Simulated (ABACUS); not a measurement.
# BeB2 (P6/mmm) in ABACUS: reference runs

How does BeB2 come out in PBE? The cell is run as given and disturbed.

All numbers are computed with ABACUS 3.10.1; they aren't measurements. Logs are shortened: lines on timing, memory, paths and dates and some standing lists are left out, and cuts for length are marked.

## Step 1: The structure

The structure is hexagonal, space group P6/mmm (No. 191). The conventional cell has a = 2.930 Å, b = 2.930 Å, c = 2.877 Å, α = 90.00°, β = 90.00°, γ = 120.00°. B (site symmetry -6m2) has 3 B at 1.69 Å as nearest neighbours. Be (site symmetry 6/mmm) is surrounded by 12 B at 2.22 Å.

The cell comes from a database or a generator and needn't be the stable form of this composition.

## Step 2: Single point, PBE

File INPUT:

```
INPUT_PARAMETERS
suffix              BeB2
calculation         scf
basis_type          pw
pseudo_dir          ./
symmetry            1
dft_functional      pbe
ecutwfc             89
pseudo_rcut         10
nspin               1
nbands              9
ks_solver           dav
smearing_method     fd
smearing_sigma      0.00367493
scf_thr             1e-08
scf_nmax            100
mixing_type         broyden
mixing_beta         0.7
cal_force           1
cal_stress          1
kpar                4
```

File STRU:

```
ATOMIC_SPECIES
B 10.8100 B.upf
Be 9.0122 Be.upf

LATTICE_CONSTANT
1.8897261246

LATTICE_VECTORS
2.9296904481 0.0000000000 0.0000000000
-1.4648452240 2.5371863533 0.0000000000
0.0000000000 0.0000000000 2.8773350000

ATOMIC_POSITIONS
Direct

B
0.0
2
0.6666666667 0.3333333333 0.5000000000 1 1 1
0.3333333333 0.6666666667 0.5000000000 1 1 1

Be
0.0
1
0.0000000000 0.0000000000 0.0000000000 1 1 1
```

File KPT:

```
K_POINTS
0
Gamma
10 10 9 0 0 0
```

Potentials or basis: PseudoDojo NC SR 0.4.1 PBE standard, plane waves.

On the command line:

```bash
OMP_NUM_THREADS=1 mpirun -np 4 abacus > log
```

running log:

```text
ABACUS v3.10.1

               Atomic-orbital Based Ab-initio Computation at UStc

 ------------------------------------------------------------------------------------

 READING GENERAL INFORMATION
                           global_out_dir = OUT.BeB2/
                           global_in_card = INPUT
                               pseudo_dir = ./
                              orbital_dir =
                                    DSIZE = 4
                                    GSIZE = 1

 READING UNITCELL INFORMATION
                                    ntype = 2
                  lattice constant (Bohr) = 1.88973
              lattice constant (Angstrom) = 1

 READING ATOM TYPE 1
                               atom label = B
                      L=0, number of zeta = 1
                      L=1, number of zeta = 1
                      L=2, number of zeta = 1
             number of atom for this type = 2

 READING ATOM TYPE 2
                               atom label = Be
                      L=0, number of zeta = 1
                      L=1, number of zeta = 1
                      L=2, number of zeta = 1
             number of atom for this type = 1

                        TOTAL ATOM NUMBER = 3
DIRECT COORDINATES
    atom                   x                   y                   z     mag                  vx                  vy                  vz
taud_B1            0.6666666667        0.3333333333        0.5000000000  0.0000        0.0000000000        0.0000000000        0.0000000000
taud_B2            0.3333333333        0.6666666667        0.5000000000  0.0000        0.0000000000        0.0000000000        0.0000000000
taud_Be1            0.0000000000        0.0000000000        0.0000000000  0.0000        0.0000000000        0.0000000000        0.0000000000

                          Volume (Bohr^3) = 144.332
                             Volume (A^3) = 21.3877

 Lattice vectors: (Cartesian coordinate: in unit of a_0)
             +2.92969                  +0                  +0
             -1.46485            +2.53719                  +0
                   +0                  +0            +2.87733
 Reciprocal vectors: (Cartesian coordinate: in unit of 2 pi/a_0)
            +0.341333           +0.197069                  -0
                   -0           +0.394137                  -0
                   +0                  -0           +0.347544
 The esolver type has been set to : ksdft_pw

                PAO radial cut off (Bohr) = 10

 Read in pseudopotential file is B.upf
                     pseudopotential type = NC
          exchange-correlation functional = PBE
                 nonlocal core correction = 1
                        valence electrons = 3
                                     lmax = 1
                           number of zeta = 2
                     number of projectors = 4
                           L of projector = 0
                           L of projector = 0
                           L of projector = 1
                           L of projector = 1
                PAO radial cut off (Bohr) = 10

 Read in pseudopotential file is Be.upf
                     pseudopotential type = NC
          exchange-correlation functional = PBE
                 nonlocal core correction = 0
                        valence electrons = 4
                                     lmax = 1
                           number of zeta = 2
                     number of projectors = 4
                           L of projector = 0
                           L of projector = 0
                           L of projector = 1
                           L of projector = 1
     initial pseudo atomic orbital number = 10

 SETUP THE ELECTRONS NUMBER
             electron number of element B = 3
       total electron number of element B = 6
            electron number of element Be = 4
      total electron number of element Be = 4
            AUTOSET number of electrons:  = 10
                           occupied bands = 5
                                   NBANDS = 9
                                   NLOCAL = 27

%%%%%%%%%%%%%%%%%%%%%%%%%%%%%%%%%%%%%%%%%%%%%%%%%%%%%%%%%%%%%%%%%%%%%%%%%%%%%%%%%%%%%%%%%%%%%%%%%%%%%%%%%%
 Warning: the number of valence electrons in pseudopotential > 2 for Be: [He] 2s2
 Pseudopotentials with additional electrons can yield (more) accurate outcomes, but may be less efficient.
 If you're confident that your chosen pseudopotential is appropriate, you can safely ignore this warning.
%%%%%%%%%%%%%%%%%%%%%%%%%%%%%%%%%%%%%%%%%%%%%%%%%%%%%%%%%%%%%%%%%%%%%%%%%%%%%%%%%%%%%%%%%%%%%%%%%%%%%%%%%%

 SETUP THE PLANE WAVE BASIS
 energy cutoff for charge/potential (unit:Ry) = 356
            fft grid for charge/potential = [ 36, 36, 36 ]
                        fft grid division = [ 1, 1, 1 ]
        big fft grid for charge/potential = [ 36, 36, 36 ]
                                     nbxx = 46656
                                     nrxx = 46656

 SETUP PLANE WAVES FOR CHARGE/POTENTIAL
                    number of plane waves = 16401
                         number of sticks = 745

[... 68 lines left out ...]
                             BRAVAIS TYPE = 4
                     BRAVAIS LATTICE NAME = 04. Hexagonal cell
                                    ibrav = 4
                       right hand lattice = 1
(for k-lattice: )
                             BRAVAIS TYPE = 4
                     BRAVAIS LATTICE NAME = 04. Hexagonal cell
                                    ibrav = 4
                       right hand lattice = 1
                        ROTATION MATRICES = 24
                               nkstot_ibz = 70
K-POINTS REDUCTION ACCORDING TO SYMMETRY
     IBZ    DIRECT_X    DIRECT_Y    DIRECT_Z  WEIGHT  ibz2bz
       1  0.00000000  0.00000000  0.00000000  0.0011       0
       2 -0.10000000  0.10000000  0.00000000  0.0067       1
       3 -0.20000000  0.20000000  0.00000000  0.0067       2
       4 -0.30000000  0.30000000  0.00000000  0.0067       3
       5 -0.40000000  0.40000000  0.00000000  0.0067       4
       6  0.50000000  0.50000000  0.00000000  0.0033       5
[... 22 lines left out ...]
      29  0.00000000  0.00000000  0.22222222  0.0022     200
      30 -0.10000000  0.10000000  0.22222222  0.0133     201
[... 40 further k points ...]

                               nkstot now = 70
[... K-POINTS DIRECT COORDINATES: 70 rows ...]

           k-point number in this process = 18
       minimum distributed K point number = 17
[... stars of the k points ...]

[... K-POINTS CARTESIAN COORDINATES: 18 rows ...]

[... K-POINTS DIRECT COORDINATES: 18 rows ...]

 SETUP PLANE WAVES FOR WAVE FUNCTIONS
     energy cutoff for wavefunc (unit:Ry) = 89
              fft grid for wave functions = [ 36, 36, 36 ]
                    number of plane waves = 2899
                         number of sticks = 241

 PARALLEL PW FOR WAVE FUNCTIONS
     PROC   COLUMNS(POT)             PW
        1            241           2899
 --------------- sum -------------------
        1            241           2899

 SETUP NONLOCAL PSEUDOPOTENTIALS IN PLANE WAVE BASIS
 B non-local projectors:
 projector 1 L=0
 projector 2 L=0
 projector 3 L=1
 projector 4 L=1
 Be non-local projectors:
 projector 1 L=0
 projector 2 L=0
 projector 3 L=1
 projector 4 L=1
      TOTAL NUMBER OF NONLOCAL PROJECTORS = 24

 Init Non-Local PseudoPotential table :
 Init Non-Local-Pseudopotential done.

                                     npwx = 2079

 Make real space PAO into reciprocal space.
       max mesh points in Pseudopotential = 1001
     dq(describe PAO in reciprocal space) = 0.01
                                    max q = 1136

 number of pseudo atomic orbitals for B is 2
WARNING: norm of atomic wavefunction # 2 of atomic type B is 0.999877, renormalized

 number of pseudo atomic orbitals for Be is 2
WARNING: norm of atomic wavefunction # 2 of atomic type Be is 0.999955, renormalized

 -------------------------------------------
 SELF-CONSISTENT
 -------------------------------------------
                                 init_chg = atomic

 PW ALGORITHM --------------- ION=   1  ELEC=   1--------------------------------

 Density error is 0.201545258489
                          Error Threshold = 0.01
----------------------------------------------------------
     Energy           Rydberg                 eV
----------------------------------------------------------
 E_KohnSham     -39.6077272512       -538.8907754455
 E_Harris       -39.8154521611       -541.7170178369
 E_Fermi        0.6779713942         9.2242740417
----------------------------------------------------------
[... 51 lines left out ...]
 Density error is 3.19382625211e-09
                          Error Threshold = 2.41942818362e-09
----------------------------------------------------------
     Energy           Rydberg                 eV
----------------------------------------------------------
 E_KohnSham     -39.6475883955       -539.4331141368
 E_KS(sigma->0) -39.6474035198       -539.4305987750
 E_Harris       -39.6475362985       -539.4324053221
 E_band         -11.1750737198       -152.0446781594
 E_one_elec     -8.1873135158        -111.3941151270
 E_Hartree      4.5857828449         62.3927764810
 E_xc           -9.8316996617        -133.7671364243
 E_Ewald        -26.2139883116       -356.6596083429
 E_entropy(-TS) -0.0003697512        -0.0050307236
 E_descf        0.0000000000         0.0000000000
 E_exx          0.0000000000         0.0000000000
 E_Fermi        0.7201062748         9.7975485034
----------------------------------------------------------

 charge density convergence is achieved
 final etot is -539.43311414 eV
 EFERMI = 9.7975485034 eV

 STATE ENERGY(eV) AND OCCUPATIONS    NSPIN == 1
 1/18 kpoint (Cartesian) = 0.0000 0.0000 0.0000 (2063 pws)
       1       -91.3508     0.00222222
       2       -4.71351     0.00222222
       3        7.49266     0.00222222
       4        9.64367     0.00212435
       5        9.64367     0.00212435
       6        13.4758    2.49902e-35
       7        13.4758    2.49902e-35
       8        15.2183    1.82953e-50
       9        19.2014    4.62996e-85
[... 45 lines left out ...]
 6/18 kpoint (Cartesian) = 0.17067 0.29560 0.0000 (2050 pws)
       1       -91.3504     0.00666667
       2      -0.651148     0.00666667
       3      0.0975974     0.00666667
       4        5.95106     0.00666667
       5        12.1561    2.17613e-23
       6        13.6415    2.72688e-36
       7        13.7913    1.36248e-37
       8        17.1440    1.03170e-66
       9        19.1873    1.84380e-84

[... levels at 12 further k points ...]

------------------------------------------------------------------------------------------
 TOTAL-FORCE (eV/Angstrom)
------------------------------------------------------------------------------------------
                        B1         0.0000000000         0.0000000000         0.0000000000
                        B2         0.0000000000         0.0000000000         0.0000000000
                       Be1         0.0000000000         0.0000000000         0.0000000000
------------------------------------------------------------------------------------------

----------------------------------------------------------------
 TOTAL-STRESS (KBAR)
----------------------------------------------------------------
        -2.2478247720         0.0000000000        -0.0000000000
         0.0000000000        -2.2478247719         0.0000000000
         0.0000000000        -0.0000000000        -4.9508760059
----------------------------------------------------------------
 TOTAL-PRESSURE: -3.148842 KBAR

 --------------------------------------------
 !FINAL_ETOT_IS -539.4331141368146518 eV
 --------------------------------------------
```

Run time: 3.3 s. Hardware: 4 MPI ranks of Intel Xeon 6975P-C (Granite Rapids), shared host; peak memory 0.28 GiB.

What came out:

* Free energy: -539.4331 eV
* Pressure: -0.3 GPa
* Band gap on the k mesh: none (metal or under the smearing width)

## Step 3: Single point, PBE (atoms moved at random, drawn with an rms of 0.05 Å)

Edit INPUT of step 2 so:

```diff
@@ -20,2 +20,4 @@
 cal_stress          1
-kpar                4
+out_chg             1
+out_pot             2
+out_elf             1
```

File STRU:

```
ATOMIC_SPECIES
B 10.8100 B.upf
Be 9.0122 Be.upf

LATTICE_CONSTANT
1.8897261246

LATTICE_VECTORS
2.9296904481 0.0000000000 0.0000000000
-1.4648452240 2.5371863533 0.0000000000
0.0000000000 0.0000000000 2.8773350000

ATOMIC_POSITIONS
Direct

B
0.0
2
0.6532010000 0.3109270000 0.4861170000 1 1 1
0.3225140000 0.6747240000 0.4986390000 1 1 1

Be
0.0
1
-0.0028680000 -0.0219690000 0.0118720000 1 1 1
```

KPT is that of step 2.

Potentials or basis: PseudoDojo NC SR 0.4.1 PBE standard, plane waves.

On the command line:

```bash
OMP_NUM_THREADS=1 mpirun -np 4 abacus > log
```

running log:

```text
ABACUS v3.10.1

               Atomic-orbital Based Ab-initio Computation at UStc

 ------------------------------------------------------------------------------------

 READING GENERAL INFORMATION
                           global_out_dir = OUT.BeB2/
                           global_in_card = INPUT
                               pseudo_dir = ./
                              orbital_dir =
                                    DSIZE = 4
                                    GSIZE = 1

 READING UNITCELL INFORMATION
                                    ntype = 2
                  lattice constant (Bohr) = 1.88973
              lattice constant (Angstrom) = 1

 READING ATOM TYPE 1
                               atom label = B
                      L=0, number of zeta = 1
                      L=1, number of zeta = 1
                      L=2, number of zeta = 1
             number of atom for this type = 2

 READING ATOM TYPE 2
                               atom label = Be
                      L=0, number of zeta = 1
                      L=1, number of zeta = 1
                      L=2, number of zeta = 1
             number of atom for this type = 1

                        TOTAL ATOM NUMBER = 3
DIRECT COORDINATES
    atom                   x                   y                   z     mag                  vx                  vy                  vz
taud_B1            0.6532010000        0.3109270000        0.4861170000  0.0000        0.0000000000        0.0000000000        0.0000000000
taud_B2            0.3225140000        0.6747240000        0.4986390000  0.0000        0.0000000000        0.0000000000        0.0000000000
taud_Be1            0.9971320000        0.9780310000        0.0118720000  0.0000        0.0000000000        0.0000000000        0.0000000000

                          Volume (Bohr^3) = 144.332
                             Volume (A^3) = 21.3877

 Lattice vectors: (Cartesian coordinate: in unit of a_0)
             +2.92969                  +0                  +0
             -1.46485            +2.53719                  +0
                   +0                  +0            +2.87733
 Reciprocal vectors: (Cartesian coordinate: in unit of 2 pi/a_0)
[... 226 lines left out ...]
                          Error Threshold = 0.01
----------------------------------------------------------
     Energy           Rydberg                 eV
----------------------------------------------------------
 E_KohnSham     -39.6009735337       -538.7988864056
 E_Harris       -39.7963578589       -541.4572265287
 E_Fermi        0.6905312466         9.3951596012
----------------------------------------------------------
[... 51 lines left out ...]
 Density error is 2.13418087229e-09
                          Error Threshold = 7.11066487047e-10
----------------------------------------------------------
     Energy           Rydberg                 eV
----------------------------------------------------------
 E_KohnSham     -39.6426357578       -539.3657300446
 E_KS(sigma->0) -39.6425431821       -539.3644704876
 E_Harris       -39.6426238469       -539.3655679882
 E_band         -11.1840489423       -152.1667923257
 E_one_elec     -8.2424881050        -112.1448039251
 E_Hartree      4.6111693808         62.7381780220
 E_xc           -9.8354913908        -133.8187255442
 E_Ewald        -26.1756404915       -356.1378594833
 E_entropy(-TS) -0.0001851514        -0.0025191141
 E_descf        0.0000000000         0.0000000000
 E_exx          0.0000000000         0.0000000000
 E_Fermi        0.7222843959         9.8271833608
----------------------------------------------------------

 charge density convergence is achieved
 final etot is -539.36573004 eV
 EFERMI = 9.8271833608 eV
The vacuum level is 6.3170521137 eV

 STATE ENERGY(eV) AND OCCUPATIONS    NSPIN == 1
 1/452 kpoint (Cartesian) = 0.0000 0.0000 0.0000 (502 pws)
       1       -91.3258     0.00222222
       2       -4.72444     0.00222222
       3        7.48184     0.00222222
       4        9.01101     0.00222222
       5        10.2536    4.39026e-07
       6        12.9692    1.13673e-30
       7        13.9742    2.12108e-39
       8        15.1500    1.29730e-49
       9        19.1221    4.09500e-84
[... 45 lines left out ...]
 6/452 kpoint (Cartesian) = 0.17067 0.098534 0.0000 (503 pws)
       1       -91.3254     0.00222222
       2      -0.690015     0.00222222
       3       0.103154     0.00222222
       4        5.96347     0.00222222
       5        12.0652    8.08324e-23
       6        13.6382    1.75768e-36
       7        13.6703    9.24839e-37
       8        17.1413    6.56301e-67
       9        19.1192    4.34255e-84

[... levels at 446 further k points ...]

------------------------------------------------------------------------------------------
 TOTAL-FORCE (eV/Angstrom)
------------------------------------------------------------------------------------------
                        B1        -0.3550940395         1.3848027534         0.3049493308
                        B2         0.4949580488        -1.4720905895        -0.2423911188
                       Be1        -0.1398640092         0.0872878361        -0.0625582120
------------------------------------------------------------------------------------------

----------------------------------------------------------------
 TOTAL-STRESS (KBAR)
----------------------------------------------------------------
       -55.2234682344        21.3811443896         5.3708585934
        21.3811443896        78.9534284981        -5.4723487503
         5.3708585934        -5.4723487503         5.3637825634
----------------------------------------------------------------
 TOTAL-PRESSURE: 9.697914 KBAR

 --------------------------------------------
 !FINAL_ETOT_IS -539.3657300446313911 eV
 --------------------------------------------
```

stdout:

```text
ABACUS v3.10.1

               Atomic-orbital Based Ab-initio Computation at UStc

%%%%%%%%%%%%%%%%%%%%%%%%%%%%%%%%%%%%%%%%%%%%%%%%%%%%%%%%%%%%%%%%%%%%%%%%%%%%%%%%%%%%%%%%%%%%%%%%%%%%%%%%%
[... 32 lines left out ...]
----------------------------------------------------------------
 TOTAL-STRESS (KBAR)
----------------------------------------------------------------
       -55.2234682344        21.3811443896         5.3708585934
        21.3811443896        78.9534284981        -5.4723487503
         5.3708585934        -5.4723487503         5.3637825634
----------------------------------------------------------------
 TOTAL-PRESSURE: 9.697914 KBAR
```

Run time: 24 s. Hardware: 4 MPI ranks of Intel Xeon 6975P-C (Granite Rapids), shared host; peak memory 0.36 GiB.

Results:

```
Free energy            : -539.3657 eV
Pressure               : 1.0 GPa
Largest force          : 1.572 eV/Å
Band gap on the k mesh : none (metal or under the smearing width)
```

Forces on the atoms (eV/Å):
```
B   -0.355  1.385  0.305
B    0.495 -1.472 -0.242
Be  -0.140  0.087 -0.063
```

Stress tensor (GPa, compression positive):
```
-5.52  2.14  0.54
 2.14  7.90 -0.55
 0.54 -0.55  0.54
```
